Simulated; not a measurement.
**CuO (Tenorite) under changes of volume**

One of the cells (10.135 Å³/atom); the others are scaled copies at fixed shape and fractional positions:

```
Cu O
1.0
     2.34185   -1.71130    0.00000
     2.34185    1.71130    0.00000
    -0.85003    0.00000    5.05787
Cu O
2 2
Direct
  0.50000 0.00000 0.50000
  0.00000 0.50000 0.00000
  0.41840 0.58160 0.75000
  0.58160 0.41840 0.25000
```

* Program: an electronic-structure code
* Functional: PBE
* Potentials or basis: built-in PAW polarizable
* Cutoff: 420 eV (not typed: the program's choice for these potentials)
* k mesh: 10 × 10 × 5
* Occupations: fermi-dirac, width 0.05 eV
* Spin: no spin polarisation

```tsv
volume (Å³/atom)	energy over the lowest point (meV/atom)	pressure (GPa)	largest force (eV/Å)
9.527	51.20	19.1	0.048
9.730	30.24	14.1	0.126
9.932	?	?	?
10.135	5.57	5.7	0.261
10.338	0.65	2.2	0.321
10.540	0.00	-1.0	0.376
10.743	3.17	-3.9	0.426
```

Task: What does the run at 9.932 Å³/atom give?

Result: Energy over the lowest point 15.24 meV/atom; pressure 9.7 GPa; largest force 0.196 eV/Å.

Worked out: A Birch-Murnaghan fit of order 3 (a polynomial in V^(-2/3)) to the other rows has its minimum at 10.47 Å³/atom with B0 = V·E''(V) = 162 GPa and B' = 4.6 at fixed shape and positions, which overstates the stiffness. It gives 15.28 meV/atom at 9.932 Å³/atom, against the run's 15.24, and -dE/dV = 9.7 GPa, against 9.7.

Energies are extrapolated to zero smearing.

Caveats: the run has no spin polarisation.

Timing: 7 timed runs behind this (PBE single point; inputs of 4 atoms) took 3.8 to 5.6 s of wall time each (median 4.7 s), on 2 threads of Intel Xeon Platinum 8259CL (Skylake/Cascade Lake). Launch command: `dft run input.yaml --threads 2 --pin off --max-ram 5120MiB --backend cpu --events-out ev --progress --plain --runs-dir out`. The hosts were shared, and the program was a development build.
